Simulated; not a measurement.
**LaAlGe (I4_1md): equation of state**

One table from this session's results is given with a row withheld; the runs are named, their logs left out.

Method: DFT PBE, scalar-relativistic, plane waves, PAW.

2 further runs of the same task are left out: 2 that didn't finish.

## The system as given

Symmetry: I4_1md, No. 109, tetragonal system. Conventional cell: a = 4.374 Å, b = 4.374 Å, c = 14.852 Å, α = 90.00°, β = 90.00°, γ = 90.00°. La (site symmetry 2mm) is surrounded by 6 Al at 3.30 to 3.33 Å and 6 Ge at 3.30 to 3.33 Å. Al (site symmetry 2mm) is surrounded by 3 Ge at 2.48 to 2.51 Å. Ge (site symmetry 2mm) is surrounded by 3 Al at 2.48 to 2.51 Å.

Structure file:

```cif
data_structure
_symmetry_space_group_name_H-M 'I4_1md'
_symmetry_Int_Tables_number 109
_cell_length_a 4.3741
_cell_length_b 4.3741
_cell_length_c 14.8522
_cell_angle_alpha 90.000
_cell_angle_beta 90.000
_cell_angle_gamma 90.000
_cell_volume 284.16
loop_
_atom_site_label
_atom_site_type_symbol
_atom_site_symmetry_multiplicity
_atom_site_Wyckoff_symbol
_atom_site_fract_x
_atom_site_fract_y
_atom_site_fract_z
_atom_site_occupancy
La1 La 4 a 0.50000 0.50000 0.99940 1
Al1 Al 4 a 0.00000 0.00000 0.08289 1
Ge1 Ge 4 a 0.00000 0.00000 0.91602 1
```

An earlier run at PBE left this cell at 23.680 Å³/atom and 0.00 GPa (10×10×10 mesh).

Volume factors to run: 0.980, 1.020, 0.960, 1.040, 1.070, 1.100, 0.945.

The first run:

input.yaml reads:

```yaml
crystal:
  lattice:
    - [-2.1723620284, 2.1723620284, 7.3762420225]
    - [2.1723620284, -2.1723620284, 7.3762420225]
    - [2.1723620284, 2.1723620284, -7.3762420225]
  atoms:
    - { symbol: La, position: [0.7493965508, 0.7493965508, 0.0] }
    - { symbol: La, position: [0.4993965508, -0.0006034492, 0.5] }
    - { symbol: Al, position: [0.3328860269, 0.3328860269, 0.0] }
    - { symbol: Al, position: [0.0828860269, 0.5828860269, 0.5] }
    - { symbol: Ge, position: [0.1660174223, 0.1660174223, 0.0] }
    - { symbol: Ge, position: [0.9160174223, 0.4160174223, 0.5] }
basis:
  ecutwfc: 420
  ecutrho_ratio: 4
kpoints:
  mp_grid: { grid: [10, 10, 10] }
hamiltonian:
  xc: pbe
scf:
  occupations: { method: gaussian, width: 0.05 }
output:
  forces: true
  stress: true
  eigenvalues: true
relax:
  f_tol: 0.01
  max_steps: 40
  cell: { stress_tol: 0.1, fix: [volume] }
```

On the command line:

```
dft run input.yaml --threads 4 --pin off --max-ram 8192MiB --backend cpu --events-out ev --progress --plain --runs-dir out
```

Among the steps run: At 0.980 of the relaxed volume; At 1.020 of the relaxed volume; Volume × 0.960; Volume × 1.040; Volume × 1.070; Volume × 1.100; Volume × 0.945.

One of the session's tables, all rows but one given; the rest of the session is left out.

| volume (Å³/atom) | energy (meV/atom) | pressure (GPa) |
| --- | --- | --- |
| 22.378 | 17.24 | 4.49 |
| 22.733 | 8.83 | 3.12 |
| 23.206 | 2.11 | 1.47 |
| 23.680 | 0.00 | 0.00 |
| 24.154 | 1.98 | -1.31 |
| 24.627 | 7.60 | -2.47 |
| 25.338 | ? | ? |
| 26.048 | 42.11 | -5.12 |

Q: Estimate the row for volume (Å³/atom) = 25.338 from the others.

Worked estimate for «energy (meV/atom)». A straight line through the neighbours (24.627, 7.60) and (26.048, 42.11) gives 7.60 + (42.11 − 7.60) × (25.338 − 24.627) / (26.048 − 24.627) = 24.87; a parabola fitted to 3 rows on both sides gives 21.56.

**Answer.** energy (meV/atom): 21.89; pressure (GPa): -3.93. In «energy (meV/atom)» the line misses by +2.98 and the parabola by -0.33.

volume (Å³/atom), energy (meV/atom) and a bar:
```
    22.38       17.2 ############
    22.73        8.8 ######
    23.21        2.1 ##
    23.68        0.0 
    24.15        2.0 #
    24.63        7.6 #####
    25.34       21.9 ################
    26.05       42.1 ##############################
```

Wall-clock times with 6 atoms in the input, where recorded: PBE fixed-volume relaxation (7 runs), 36 to 50 s each; PBE single point, 89 s. They ran on 4 threads of AMD EPYC 7R43 (Zen 3). This isn't a like-for-like benchmark. The hosts were shared, so the times are rough. The program was a development build.
